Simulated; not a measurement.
# Na₂S: strain and displacement

```yaml
crystal:
  lattice:
    - [0.00000, 3.26300, 3.26300]
    - [3.26300, 0.00000, 3.26300]
    - [3.26300, 3.26300, 0.00000]
  atoms:
    - { symbol: Na, position: [0.25000, 0.25000, 0.25000] }
    - { symbol: Na, position: [0.75000, 0.75000, 0.75000] }
    - { symbol: S, position: [0.00000, 0.00000, 0.00000] }
```

Atoms are numbered in the order listed.

Conventional cell: a = 6.526 Å, b = 6.526 Å, c = 6.526 Å, α = 90.00°, β = 90.00°, γ = 90.00°. Na (atom 1) is surrounded by 4 S at 2.83 Å. Around S (atom 3) lie 8 Na at 2.83 Å.

The cell is COD entry 1011374, as deposited and not checked against the literature; nothing was relaxed.

These are results of DFT, PBEsol, all-electron PAW with datasets made for the crystal, scalar-relativistic, not measurements.

The runs use a Γ-centred 8×8×8 k mesh, Fermi–Dirac smearing of 0.02 eV, cutoff 180 eV (chosen by the program for this cell), no spin polarisation.

The unchanged cell is at -0.32 GPa.

Semilocal functionals give too small gaps.

x, y and z are the Cartesian axes of the cell as listed; fractional coordinates follow a strain, and an engineering shear is twice the off-diagonal strain component.

Vzz stands for the principal value of largest size of the field-gradient tensor, whatever its axis.

(1) With this change (equal xy, yz and zx engineering shear strains of -2 %), what becomes of the energy and stress and forces and field gradients and gap?

(2) With this change (equal xy, yz and zx engineering shear strains of -1 %), what becomes of the energy and stress and forces and field gradients and gap?

With equal xy, yz and zx engineering shear strains of +1 %: energy change under 1 meV/atom; stress change (xx, yy, zz, yz, xz, xy) 0.01, 0.01, 0.01, -0.19, -0.19, -0.19 GPa, compression positive; change of the force on Na2 (0.012, 0.012, 0.012) eV/Å; Vzz in 10²¹ V/m²: Na1 0 → 0.07 (η = 0.00), S3 0 → 0.32 (η = 0.00); gap on the k mesh 2.39 → 2.38 eV.

(3) With this change (equal xy, yz and zx engineering shear strains of +2 %), what becomes of the energy and stress and forces and field gradients and gap?

Results:

(1) Energy change +2 meV/atom; stress change (xx, yy, zz, yz, xz, xy) 0.04, 0.04, 0.04, 0.43, 0.43, 0.43 GPa, compression positive; change of the force on Na1 (0.031, 0.031, 0.031) eV/Å; Vzz in 10²¹ V/m²: Na1 0 → -0.15 (η = 0.00), S3 0 → -0.65 (η = 0.00); gap on the k mesh 2.39 → 2.35 eV.

(2) Energy change under 1 meV/atom; stress change (xx, yy, zz, yz, xz, xy) 0.01, 0.01, 0.01, 0.21, 0.21, 0.21 GPa, compression positive; change of the force on Na1 (0.014, 0.014, 0.014) eV/Å; Vzz in 10²¹ V/m²: Na1 0 → -0.07 (η = 0.00), S3 0 → -0.32 (η = 0.00); gap on the k mesh 2.39 → 2.37 eV.

(3) Energy change +2 meV/atom; stress change (xx, yy, zz, yz, xz, xy) 0.04, 0.04, 0.04, -0.38, -0.38, -0.38 GPa, compression positive; change of the force on Na2 (0.021, 0.021, 0.021) eV/Å; Vzz in 10²¹ V/m²: Na1 0 → 0.14 (η = 0.00), S3 0 → 0.63 (η = 0.00); gap on the k mesh 2.39 → 2.37 eV.

Time and hardware: 5 timed runs behind this (inputs of 3 atoms) took 9.3 to 11 s of wall time each (median 10 s), on one thread of Arm Neoverse V2 or Intel Xeon 6975P-C (Granite Rapids). Launch command: `dft run input.yaml --threads 1 --pin off --max-ram 4096MiB --backend cpu --events-out ev --progress --plain --runs-dir out`. The hosts were shared with other jobs. The program was a development build.
